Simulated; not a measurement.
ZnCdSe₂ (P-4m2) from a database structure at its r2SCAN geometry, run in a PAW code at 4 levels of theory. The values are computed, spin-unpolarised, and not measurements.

The r2SCAN input:
```yaml
crystal:
  lattice:
    - [4.1498434426, 0.0, 0.0]
    - [0.0, 4.1498434426, 0.0]
    - [0.0, 0.0, 5.9569182236]
  atoms:
    - { symbol: Zn, position: [0.5, 0.5, 0.5] }
    - { symbol: Cd, position: [0.0, 0.0, 0.0] }
    - { symbol: Se, position: [0.0, 0.5, 0.7262189725] }
    - { symbol: Se, position: [0.5, 0.0, 0.2737810275] }
kpoints:
  mp_grid: { grid: [6, 6, 4] }
  band_path:
    path:
      - [0.0, 0.0, 0.0]
      - [0.0, 0.5, 0.0]
      - [0.5, 0.5, 0.0]
      - [0.0, 0.0, 0.5]
      - [0.0, 0.5, 0.5]
      - [0.5, 0.5, 0.5]
    npoints: 1
hamiltonian:
  xc: r2scan
scf:
  occupations: { method: fixed }
  n_extra_bands: 5
output:
  forces: true
  stress: true
  eigenvalues: true
  write_density: true
  write_potential: true
  elf: true
  volumetric_format: npy
```

Main results, then, where recorded, the levels near the gap in eV from the Fermi energy (columns number the bands from 0), one row a point of the path (Γ, X, M, Z, R, A):
```
Crystal: 4 atoms, lattice volume = 102.585 Å³
Symmetry: 8 space group operations
Space group: P-4m2 (ITA 115)
```
```
Basis set: ecut = 500 eV, 2597 PW (Γ)
k-points: 30 of 144 (time reversal used)
SCF 1 converged in 8 iterations: F = -22553.272272 eV  dr2 = 7.07e-8
Free energy (F): -22553.272272 eV
Fermi energy:    6.790079 eV
--- Forces (eV/Å), atoms counted from 1 ---
  atom   1  Zn      0.00000      0.00000      0.00000
  atom   2  Cd      0.00000      0.00000      0.00000
  atom   3  Se      0.00000      0.00000      0.00002
  atom   4  Se      0.00000      0.00000    -0.00002
--- Stress (GPa, compression-positive) ---
       -0.019133       0.000000       0.000000
        0.000000      -0.019133       0.000000
        0.000000       0.000000       0.001381
  P = ⅓ Tr σ = -0.0123 GPa (-0.123 kbar)
```
```tsv
band_29	band_30	band_31	band_32	band_33	band_34
-0.154	0.000	0.000	1.303	3.512	3.992
-2.124	-1.094	-0.631	4.067	4.632	6.133
-2.036	-2.036	-1.911	3.377	3.377	3.697
-1.443	-0.863	-0.863	3.737	4.062	4.547
-0.877	-0.823	-0.581	2.754	2.940	6.428
-2.448	-2.425	-2.425	5.472	5.607	5.607
```

r2SCAN gives a direct gap of 1.30 eV at Γ.

Q: Another run on the same cell gave
```
Basis set: ecut = 500 eV, 2597 PW (Γ)
k-points: 18 of 64 (time reversal used)
SCF 1 stopped early in 5 iterations: F = -22553.243091 eV  dr2 = 1.31e-5
SCF 2 converged in 7 iterations: F = -22552.064340 eV  dr2 = 2.69e-8
hybrid outer 1: dexx = +1.161e-3 eV, tail = 2.25e-6 eV
SCF 3 converged in 3 iterations: F = -22552.064339 eV  dr2 = 3.12e-9
hybrid outer 2: dexx = +1.814e-8 eV, tail = 6.98e-9 eV, Δε = 3.99e-4 eV, ΔF = 1.09e-3 eV/Å
Free energy (F): -22552.064339 eV
Fermi energy:    6.458673 eV
--- Forces (eV/Å), atoms counted from 1 ---
  atom   1  Zn      0.00000      0.00000      0.00000
  atom   2  Cd      0.00000      0.00000      0.00000
  atom   3  Se      0.00000      0.00000      0.02640
  atom   4  Se      0.00000      0.00000    -0.02640
--- Stress (GPa, compression-positive) ---
       -0.052161       0.000000       0.000000
        0.000000      -0.052161       0.000000
        0.000000       0.000000      -0.287207
  P = ⅓ Tr σ = -0.1305 GPa (-1.305 kbar)
```
```tsv
band_29	band_30	band_31	band_32	band_33	band_34
-0.149	0.000	0.000	1.869	4.055	4.612
-2.202	-1.131	-0.650	4.721	5.299	6.735
-2.091	-2.091	-1.962	3.910	3.910	4.303
-1.490	-0.893	-0.893	4.379	4.659	5.175
-0.893	-0.849	-0.598	3.358	3.540	7.059
-2.537	-2.487	-2.487	6.180	6.189	6.189
```
Which level of theory and mesh gave it?

A: It is r2SCANh, judged by the exchange loop and the size of the gap (a near hybrid could fit too), on 4×4×4; the blocks that differ from the first input, but for the band path:
```yaml
kpoints:
  mp_grid: { grid: [4, 4, 4] }
hamiltonian:
  xc: r2scanh
```
The r2SCANh gap is direct at Γ: 1.87 eV. The mean stress, -0.1 GPa, is small, and the program warns that its thresholds are loose for a hybrid's stress.

Q: Another run on the same cell gave
```
Basis set: ecut = 420 eV, 1971 PW (Γ)
k-points: 18 of 64 (time reversal used)
SCF 1 stopped early in 3 iterations: F = -22514.222968 eV  dr2 = 2.43e-5
SCF 2 stopped early in 7 iterations: F = -22521.233640 eV  dr2 = 2.40e-6
hybrid outer 1: dexx = +2.327e-2 eV, tail = 1.53e-4 eV
SCF 3 converged in 6 iterations: F = -22521.233531 eV  dr2 = 2.90e-10
hybrid outer 2: dexx = +1.816e-6 eV, tail = 7.20e-8 eV, Δε = 4.02e-3 eV, ΔF = 6.32e-3 eV/Å
SCF 4 converged in 2 iterations: F = -22521.233531 eV  dr2 = 3.65e-10
hybrid outer 3: dexx = +7.942e-10 eV, tail = 9.63e-10 eV, Δε = 1.60e-4 eV, ΔF = 5.09e-5 eV/Å
Free energy (F): -22521.233531 eV
Fermi energy:    6.491352 eV
--- Forces (eV/Å), atoms counted from 1 ---
  atom   1  Zn      0.00000      0.00000      0.00000
  atom   2  Cd      0.00000      0.00000      0.00000
  atom   3  Se      0.00000      0.00000      0.08827
  atom   4  Se      0.00000      0.00000    -0.08827
--- Stress (GPa, compression-positive) ---
        0.820041       0.000000       0.000000
        0.000000       0.820041       0.000000
        0.000000       0.000000       0.495753
  P = ⅓ Tr σ = 0.7119 GPa (7.119 kbar)
```
```tsv
band_29	band_30	band_31	band_32	band_33	band_34
-0.155	0.000	0.000	1.807	4.012	4.593
-2.242	-1.152	-0.659	4.704	5.272	6.700
-2.117	-2.117	-1.997	3.865	3.865	4.263
-1.515	-0.907	-0.907	4.369	4.621	5.092
-0.904	-0.866	-0.606	3.322	3.471	7.007
-2.576	-2.510	-2.510	6.189	6.189	6.204
```
Which level of theory and mesh gave it?

A: It is HSE06, judged by the exchange loop and the size of the gap (a near hybrid could fit too), on 4×4×4; the blocks that differ from the first input, but for the band path:
```yaml
kpoints:
  mp_grid: { grid: [4, 4, 4] }
hamiltonian:
  xc: hse06
```
With HSE06 the gap is 1.81 eV and direct, at Γ. With the atoms held, the mean pressure is +0.7 GPa (compression positive). The stress of a hybrid is loosely converged here.

Q: Another run on the same cell gave
```
Basis set: ecut = 420 eV, 1971 PW (Γ)
k-points: 18 of 64 (time reversal used)
SCF 1 stopped early in 3 iterations: F = -22514.222371 eV  dr2 = 2.16e-5
SCF 2 stopped early in 7 iterations: F = -22517.482468 eV  dr2 = 7.10e-7
hybrid outer 1: dexx = +4.876e-3 eV, tail = 1.51e-5 eV
SCF 3 converged in 5 iterations: F = -22517.482478 eV  dr2 = 4.53e-10
hybrid outer 2: dexx = +1.288e-7 eV, tail = 5.28e-9 eV, Δε = 1.85e-3 eV, ΔF = 5.85e-4 eV/Å
Free energy (F): -22517.482478 eV
Fermi energy:    6.602383 eV
--- Forces (eV/Å), atoms counted from 1 ---
  atom   1  Zn      0.00000      0.00000      0.00000
  atom   2  Cd      0.00000      0.00000      0.00000
  atom   3  Se      0.00000      0.00000      0.05659
  atom   4  Se      0.00000      0.00000    -0.05659
--- Stress (GPa, compression-positive) ---
        1.227584       0.000000       0.000000
        0.000000       1.227584       0.000000
        0.000000       0.000000       0.928386
  P = ⅓ Tr σ = 1.1279 GPa (11.279 kbar)
```
```tsv
band_29	band_30	band_31	band_32	band_33	band_34
-0.148	0.000	0.000	1.628	3.959	4.469
-2.210	-1.129	-0.656	4.524	5.088	6.594
-2.083	-2.083	-1.963	3.814	3.814	4.144
-1.488	-0.898	-0.898	4.202	4.515	4.995
-0.894	-0.848	-0.602	3.165	3.321	6.875
-2.521	-2.486	-2.486	5.995	6.120	6.120
```
Which level of theory and mesh gave it?

A: It is DDH-PBE0, judged by the exchange loop and the size of the gap (a near hybrid could fit too), on 4×4×4; the blocks that differ from the first input, but for the band path:
```yaml
crystal:
  host: atoms
kpoints:
  mp_grid: { grid: [4, 4, 4] }
hamiltonian:
  xc:
    exchange: pbe
    correlation: pbe
    exx: { coeff: inverse_dielectric }
```
DDH-PBE0 gives a direct gap of 1.63 eV at Γ. The mean pressure at these positions is +1.1 GPa, compression counted positive. The stress of a hybrid is loosely converged here.

Small level splittings and stresses of the hybrids carry the error of their coarser meshes.

Totals of different functionals can't be compared.

The runs are scalar-relativistic, without spin-orbit coupling.

The meshes of the hybrids are coarse, so their gaps aren't converged to the digits shown.

Run times: 8 timed runs behind this (inputs of 4 atoms) took 6.1 to 99 s of wall time each (median 38 s), on 2 threads of Intel Xeon 6975P-C (Granite Rapids). Of these: PBE band structure, 6.1 s; r2SCAN single point, 7.4 s; PBE relaxation, 13 s; r2SCAN relaxation, 26 s; HSE06 single point, 76 s; r2SCANh single point, 99 s. Launch command: `dft run input.yaml --threads 2 --pin off --max-ram 2211MiB --backend cpu --events-out ev --progress --plain --runs-dir out`. Each time covers all that its run computed. The machines were shared with other jobs. The program was a development build.
